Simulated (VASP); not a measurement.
# Nd (Fm-3m) in VASP: a series of runs, part 2 of 3

VASP 6.6.1. Earlier steps stand in the parts before.

## 4. Single point, PBE, collinear spin, ferromagnetic start

Contents of run.py:

```python
from ase.calculators.vasp import Vasp
from ase.dft.bandgap import bandgap
from ase.io import read

atoms = read('Nd.cif')
atoms.set_initial_magnetic_moments([3.0])
calc = Vasp(
    directory='calc',
    xc='lda',
    pp='PBE',
    setups={'base': 'minimal', 'Nd': '_3'},
    prec='Accurate',
    encut=600,
    ediff=1e-06,
    ismear=0,
    sigma=0.05,
    lreal=False,
    lasph=True,
    nelm=150,
    algo='Fast',
    isif=2,
    lwave=False,
    lcharg=False,
    ispin=2,
    lorbit=11,
    lmaxmix=6,
    kpts=[9, 9, 9],
    gamma=True,
    nbands=16,
)
atoms.calc = calc

print('energy (eV):', atoms.get_potential_energy())
print('free energy (eV):', atoms.get_potential_energy(force_consistent=True))
print('forces (eV/A):')
print(atoms.get_forces())
print('stress (eV/A^3, Voigt):', atoms.get_stress())
print('Fermi level (eV):', calc.get_fermi_level())
print('moment (muB):', atoms.get_magnetic_moment())
print('site moments (muB):', atoms.get_magnetic_moments())
gap, top, bottom = bandgap(calc)
print('band gap (eV):', gap, 'from (spin, k, band)', top, 'to', bottom)
```

Contents of Nd.cif:

```cif
data_Nd
_cell_length_a 3.68391383
_cell_length_b 3.68391383
_cell_length_c 3.68391383
_cell_angle_alpha 60.00000000
_cell_angle_beta 60.00000000
_cell_angle_gamma 60.00000000
_space_group_name_H-M_alt 'P1'
_space_group_name_Hall 'P 1'
_space_group_IT_number 1
loop_
_space_group_symop_operation_xyz
'x,y,z'
loop_
_atom_site_label
_atom_site_type_symbol
_atom_site_symmetry_multiplicity
_atom_site_Wyckoff_symbol
_atom_site_fract_x
_atom_site_fract_y
_atom_site_fract_z
_atom_site_occupancy
Nd1 Nd 1 a 0.0000000000 0.0000000000 0.0000000000 1
```

Potentials or basis: VASP PAW PBE potentials, release 64 (Nd_3), 4f in core.

Command:

```console
python run.py
```

Log:

```text
<dir> UserWarning: XC is set to LDA, but PP is set to PBE.
 Please check that this is really what you intended!

  warnings.warn("XC is set to LDA, but PP is set to "
energy (eV): -4.70054068
free energy (eV): -4.7012615
forces (eV/A):
[[0. 0. 0.]]
stress (eV/A^3, Voigt): [-0.00075993 -0.00075993 -0.00075993  0.          0.          0.        ]
Fermi level (eV): 3.42986802
moment (muB): -0.0002195
site moments (muB): [-0.]
band gap (eV): 0.0 from (spin, k, band) (None, None, None) to (None, None, None)
```

OUTCAR:

```text
ENCUT = 600.000000
   EDIFF = 1.00e-06
   PREC = Accurate
   ISIF = 2
   ISMEAR = 0
   ISPIN = 2
   LORBIT = 11
   NELM = 150
   LASPH = .TRUE.
   LREAL = .FALSE.

 ion  position               nearest neighbor table
   1  0.000  0.000  0.000-

  LATTYP: Found a face centered cubic cell.
 ALAT       =     5.2098409010

  Lattice vectors:

 A1 = (   3.6839138300,   0.0000000000,   0.0000000000)
 A2 = (   1.8419569150,   3.1903629621,   0.0000000000)
 A3 = (   1.8419569150,   1.0634543207,   3.0079030466)

Analysis of symmetry for initial positions (statically):
=====================================================================
 Subroutine PRICEL returns:
 Original cell was already a primitive cell.

 Routine SETGRP: Setting up the symmetry group for a
 face centered cubic supercell.

 Subroutine GETGRP returns: Found 48 space group operations
 (whereof 48 operations were pure point group operations)
 out of a pool of 48 trial point group operations.

The static configuration has the point symmetry O_h .

Analysis of symmetry for dynamics (positions and initial velocities):
=====================================================================
 Subroutine PRICEL returns:
 Original cell was already a primitive cell.

 Routine SETGRP: Setting up the symmetry group for a
 face centered cubic supercell.

 Subroutine GETGRP returns: Found 48 space group operations
 (whereof 48 operations were pure point group operations)
 out of a pool of 48 trial point group operations.

The dynamic configuration has the point symmetry O_h .

Analysis of structural, dynamic, and magnetic symmetry:
=====================================================================
 Subroutine PRICEL returns:
 Original cell was already a primitive cell.

 Routine SETGRP: Setting up the symmetry group for a
 face centered cubic supercell.

 Subroutine GETGRP returns: Found 48 space group operations
 (whereof 48 operations were pure point group operations)
 out of a pool of 48 trial point group operations.

The overall configuration has the point symmetry O_h .

 Subroutine INISYM returns: Found 48 space group operations
 (whereof 48 operations are pure point group operations),
 and found     1 'primitive' translations

----------------------------------------------------------------------------------------

                                     Primitive cell

  volume of cell :      35.3520

  direct lattice vectors                    reciprocal lattice vectors
     3.683913830  0.000000000  0.000000000     0.271450432 -0.156721980 -0.110819175
     1.841956915  3.190362962  0.000000000     0.000000000  0.313443960 -0.110819175
     1.841956915  1.063454321  3.007903047     0.000000000  0.000000000  0.332457524

  length of vectors
[... 125 lines left out ...]
  volume of cell :       35.35
 maximum number of plane-waves:      1243
 NGX is ok and might be reduce to    30
   NGX = 15   NGY = 15   NGZ = 15

 number of electron      11.0000000 magnetization       0.0002158

 number of electron      11.0000000 magnetization      -0.0002195

 Free energy of the ion-electron system (eV)
  ---------------------------------------------------
  ext. energy  EPLUGINS =         0.00000000
  ---------------------------------------------------
  free energy    TOTEN  =        -4.70126150 eV

  energy without entropy =       -4.69981987  energy(sigma->0) =       -4.70054068

 E-fermi :   3.4299     XC(G=0):  -9.6447

 val. band max:        3.3523198528   @ k =   0.2222   0.2222  -0.0000
 cond. band min:       3.4436984407   @ k =  -0.3333   0.4444   0.2222
 fundamental gap:      0.0913785879
 Fermi energy:         3.4298680237

 spin component 1

 k-point     1 :       0.0000    0.0000    0.0000
  band No.  band energies     occupation
      1     -34.5837      1.00000
      2     -15.2039      1.00000
      3     -15.2039      1.00000
      4     -15.2039      1.00000
      5      -0.5667      1.00000
      6       4.8490      0.00000
[... 641 lines left out ...]
      2     -15.9274      1.00000
      3     -15.8003      1.00000
      4     -15.5533      1.00000
      5       2.5453      1.00000
      6       3.4439      0.34567
[... 8 lines left out ...]
     15      19.2834      0.00000
     16      21.6971      0.00000
 Fermi energy:         3.4298680237

 spin component 2

 k-point     1 :       0.0000    0.0000    0.0000
  band No.  band energies     occupation
      1     -34.5838      1.00000
      2     -15.2040      1.00000
      3     -15.2040      1.00000
      4     -15.2040      1.00000
      5      -0.5670      1.00000
      6       4.8489      0.00000
[... 642 lines left out ...]
      3     -15.8004      1.00000
      4     -15.5534      1.00000
      5       2.5452      1.00000
      6       3.4437      0.34783
[... 8 lines left out ...]
     15      19.2832      0.00000
     16      21.6976      0.00000

------------------------ aborting loop because EDIFF is reached ----------------------------------------

 total charge

# of ion       s       p       d       tot
------------------------------------------
    1        2.160   5.774   0.954   8.888

 magnetization (x)

# of ion       s       p       d       tot
------------------------------------------
    1       -0.000  -0.000  -0.000  -0.000

  FORCE on cell =-STRESS in cart. coord.  units (eV):
  Direction    XX          YY          ZZ          XY          YZ          ZX
  --------------------------------------------------------------------------------------
  -------------------------------------------------------------------------------------
  Total        0.0268651      0.0268651      0.0268651      0.0000000     -0.0000000     -0.0000000
  in kB        1.2175469      1.2175469      1.2175469      0.0000000     -0.0000000     -0.0000000
  external PRESSURE =       1.2175469 kB  Pullay stress =       0.0000000 kB

 VOLUME and BASIS-vectors are now :
 -----------------------------------------------------------------------------
  energy-cutoff  :      600.00
  volume of cell :       35.35
      direct lattice vectors                 reciprocal lattice vectors
     3.683913830  0.000000000  0.000000000     0.271450432 -0.156721980 -0.110819175
     1.841956915  3.190362962  0.000000000     0.000000000  0.313443960 -0.110819175
     1.841956915  1.063454321  3.007903047     0.000000000  0.000000000  0.332457524

 POSITION                                       TOTAL-FORCE (eV/Angst)
 -----------------------------------------------------------------------------------
      0.00000      0.00000      0.00000         0.000000      0.000000      0.000000
 -----------------------------------------------------------------------------------
    total drift:                               -0.000000      0.000000     -0.000000

  FREE ENERGIE OF THE ION-ELECTRON SYSTEM (eV)
  ---------------------------------------------------
  free  energy   TOTEN  =        -4.7012614975 eV

  energy  without entropy=       -4.6998198683  energy(sigma->0) =       -4.70054068

 total charge

# of ion       s       p       d       tot
------------------------------------------
    1        2.160   5.774   0.954   8.888

 magnetization (x)

# of ion       s       p       d       tot
------------------------------------------
    1       -0.000  -0.000  -0.000  -0.000
```

INCAR:

```text
ENCUT = 600.000000
SIGMA = 0.050000
EDIFF = 1.00e-06
ALGO = Fast
PREC = Accurate
ISIF = 2
ISMEAR = 0
ISPIN = 2
LMAXMIX = 6
LORBIT = 11
NBANDS = 16
NELM = 150
LASPH = .TRUE.
LCHARG = .FALSE.
LWAVE = .FALSE.
LREAL = .FALSE.
MAGMOM = 1*3.0000
```

It took 70 s on 1 thread of Intel Xeon Platinum 8488C (Sapphire Rapids), shared host; peak memory 0.21 GiB.

What came out:

```
Free energy                                           : -4.7013 eV
Pressure                                              : 0.1 GPa
Band gap on the k mesh                                : none (metal or under the smearing width)
Net moment                                            : 0.00 μB per cell
Valence electrons inside the program's atomic spheres : Nd 8.89
```

Caveat: ASE's xc='lda' writes no GGA tag, so the PBE potentials set the functional and the run is PBE; the magnetic or orbital state may not be the lowest; spin-orbit coupling is left out, which moves the levels of the heavy elements; the 4f electrons are frozen in the core as for a trivalent ion, so they carry no moment and show no levels. The state reached can hang on the start; a lower one may exist.

(Part 2 of 3 ends here.)
